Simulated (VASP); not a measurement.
# AlAs: electron-phonon matrix elements along a path, 4 variants

AlAs, F-43m (no. 216), 2 atoms in the cell. PBEsol, electron-phonon matrix elements; PAW potentials As, Al (PBE set).

| Variation | Matrix elements (ELPH_DECOMPOSE) | Coupling from Gamma to X, over all modes and the final bands (meV) | Coupling from Gamma to L, over all modes and the final bands (meV) | Coupling from Gamma to K, over all modes and the final bands (meV) | Coupling from Gamma to W, over all modes and the final bands (meV) | Final bands summed | Time (s) |
|---|---|---|---|---|---|---|---|
| highest valence state at Gamma | VDPR | 316 | 357 | 323 | 316 | 4 | 87 |
| lowest conduction state at Gamma | VDPR | 184 | 152 | 180 | 178 | 4 | 88 |
| highest valence state at Gamma, pseudo matrix elements | VDQ | 273 | 307 | 281 | 276 | 4 | 87 |
| lowest conduction state at Gamma, pseudo matrix elements | VDQ | 165 | 153 | 174 | 173 | 4 | 88 |

Limits: The force constants come from a small supercell; values that sum over different numbers of final bands can't be compared.

## Input of the first row

INCAR.step1:
```
PREC = Accurate ; ENCUT = 320
EDIFF = 1E-8 ; LREAL = F
LASPH = T ; LWAVE = F
LCHARG = F ; ALGO = Normal
NELM = 100 ; ISMEAR = 0
SIGMA = 0.01 ; EFERMI = MIDGAP
GGA = PS ; IBRION = 2
ISIF = 3 ; NSW = 60
EDIFFG = -0.001
```

INCAR.step2, as INCAR.step1 but for:
```
- IBRION = 2
- ISIF = 3
- NSW = 60
- EDIFFG = -0.001
+ LEPSILON = T
```

INCAR.step3:
```
PREC = Accurate ; ENCUT = 320
EDIFF = 1E-6 ; LREAL = F
LASPH = T ; LWAVE = F
LCHARG = F ; ALGO = Normal
NELM = 100 ; ISMEAR = 0
SIGMA = 0.01 ; EFERMI = MIDGAP
GGA = PS ; IBRION = 6
NFREE = 2 ; POTIM = 0.015
NSW = 1 ; ELPH_POT_GENERATE = T
ELPH_POT_LATTICE = 0.0000000000 2.8405243293 2.8405243293 2.8405243293 0.0000000000 2.8405243293 2.8405243293 2.8405243293 0.0000000000 ; PHON_DIELECTRIC = 9.71560 0.00000 0.00000 0.00000 9.71560 0.00000 0.00000 0.00000 9.71560
PHON_BORN_CHARGES = -2.14903 0.00000 0.00000 0.00000 -2.14903 0.00000 0.00000 0.00000 -2.14903 2.14903 0.00000 0.00000 0.00000 2.14903 0.00000 0.00000 0.00000 2.14903 ; KPAR = 2
```

INCAR.step4:
```
PREC = Accurate ; ENCUT = 320
EDIFF = 1E-8 ; LREAL = F
LASPH = T ; LWAVE = F
LCHARG = F ; ALGO = Normal
NELM = 100 ; ISMEAR = 0
SIGMA = 0.01 ; EFERMI = MIDGAP
GGA = PS ; ELPH_RUN = T
ELPH_DRIVER = MELS ; ELPH_DECOMPOSE = VDPR
ELPH_SELFEN_IKPT = 1 ; ELPH_SELFEN_BAND_START = 1
ELPH_SELFEN_BAND_STOP = 4 ; ELPH_NBANDS = 4
ELPH_IGNORE_IMAG_PHONONS = T
```

KPOINTS.step1:
```
k-points
0
Gamma
  9 9 9
```

KPOINTS.step2:
```
k-points
0
Gamma
  10 10 10
```

KPOINTS.step3:
```
Automatic mesh
0
Gamma
  2 2 2
  0 0 0
```

KPOINTS.step4:
```
k-points
0
Gamma
  6 6 6
```

KPOINTS_ELPH:
```
path GXWKGLUWLK,UX
11
line-mode
reciprocal
 0.0000000000  0.0000000000  0.0000000000  G
 0.5000000000  0.0000000000  0.5000000000  X

 0.5000000000  0.0000000000  0.5000000000  X
 0.5000000000  0.2500000000  0.7500000000  W

 0.5000000000  0.2500000000  0.7500000000  W
 0.3750000000  0.3750000000  0.7500000000  K

 0.3750000000  0.3750000000  0.7500000000  K
[... 10 lines left out ...]

 0.5000000000  0.2500000000  0.7500000000  W
 0.5000000000  0.5000000000  0.5000000000  L

 0.5000000000  0.5000000000  0.5000000000  L
 0.3750000000  0.3750000000  0.7500000000  K

 0.6250000000  0.2500000000  0.6250000000  U
 0.5000000000  0.0000000000  0.5000000000  X
```

POSCAR.step1:
```
AlAs
1.0
    0.0000000000      2.8304000000      2.8304000000
    2.8304000000      0.0000000000      2.8304000000
    2.8304000000      2.8304000000      0.0000000000
As Al
1 1
Direct
    0.7500000000      0.7500000000      0.7500000000
    0.0000000000      0.0000000000      0.0000000000
```

POSCAR.step2:
```
As Al
 1.0000000000000000
     0.0000000000000000    2.8405243293237668    2.8405243293237668
     2.8405243293237668    0.0000000000000000    2.8405243293237668
     2.8405243293237668    2.8405243293237668   -0.0000000000000000
 As  Al
   1   1
Direct
  0.7500000000000000  0.7500000000000000  0.7500000000000000
  0.0000000000000000  0.0000000000000000 -0.0000000000000000
```

POSCAR.step3:
```
As Al
 1.0000000000000000
     0.0000000000000000    5.6810486586475335    5.6810486586475335
     5.6810486586475335    0.0000000000000000    5.6810486586475335
     5.6810486586475335    5.6810486586475335    0.0000000000000000
 As  Al
   8   8
Direct
  0.3750000000000000  0.3750000000000000  0.3750000000000000
  0.3750000000000000  0.3750000000000000  0.8750000000000000
  0.3750000000000000  0.8750000000000000  0.3750000000000000
  0.3750000000000000  0.8750000000000000  0.8750000000000000
  0.8750000000000000  0.3750000000000000  0.3750000000000000
  0.8750000000000000  0.3750000000000000  0.8750000000000000
  0.8750000000000000  0.8750000000000000  0.3750000000000000
  0.8750000000000000  0.8750000000000000  0.8750000000000000
  0.0000000000000000  0.0000000000000000 -0.0000000000000000
  0.0000000000000000  0.0000000000000000  0.4999999999999999
  0.0000000000000000  0.4999999999999999 -0.0000000000000000
  0.0000000000000001  0.5000000000000000  0.4999999999999998
  0.4999999999999999  0.0000000000000000 -0.0000000000000000
  0.5000000000000000  0.0000000000000001  0.4999999999999998
  0.4999999999999999  0.4999999999999999 -0.0000000000000000
  0.4999999999999999  0.4999999999999999  0.4999999999999999
```

Commands (each step's output is kept before the next begins):
```
cat potpaw_PBE.64/As/POTCAR potpaw_PBE.64/Al/POTCAR > POTCAR
cp INCAR.step1 INCAR
cp KPOINTS.step1 KPOINTS
cp POSCAR.step1 POSCAR
mpirun -np 4 vasp_std > vasp.out
cp CONTCAR POSCAR
cp INCAR.step2 INCAR
cp KPOINTS.step2 KPOINTS
cp POSCAR.step2 POSCAR
mpirun -np 4 vasp_std > vasp.out
cp INCAR.step3 INCAR
cp KPOINTS.step3 KPOINTS
cp POSCAR.step3 POSCAR
mpirun -np 4 vasp_std > vasp.out
cp CONTCAR_ELPH POSCAR
cp INCAR.step4 INCAR
cp KPOINTS.step4 KPOINTS
mpirun -np 4 vasp_std > vasp.out
```

Changes of the last row against the first:
```
(step 4)
- ELPH_DECOMPOSE = VDPR
- ELPH_SELFEN_BAND_STOP = 4
- ELPH_NBANDS = 4
+ ELPH_DECOMPOSE = VDQ
+ ELPH_SELFEN_BAND_STOP = 8
+ ELPH_NBANDS = 8
```

VASP 6.6.1 took 87 s on 4 cores (Intel Xeon 6975P-C (Granite Rapids)), a shared host.
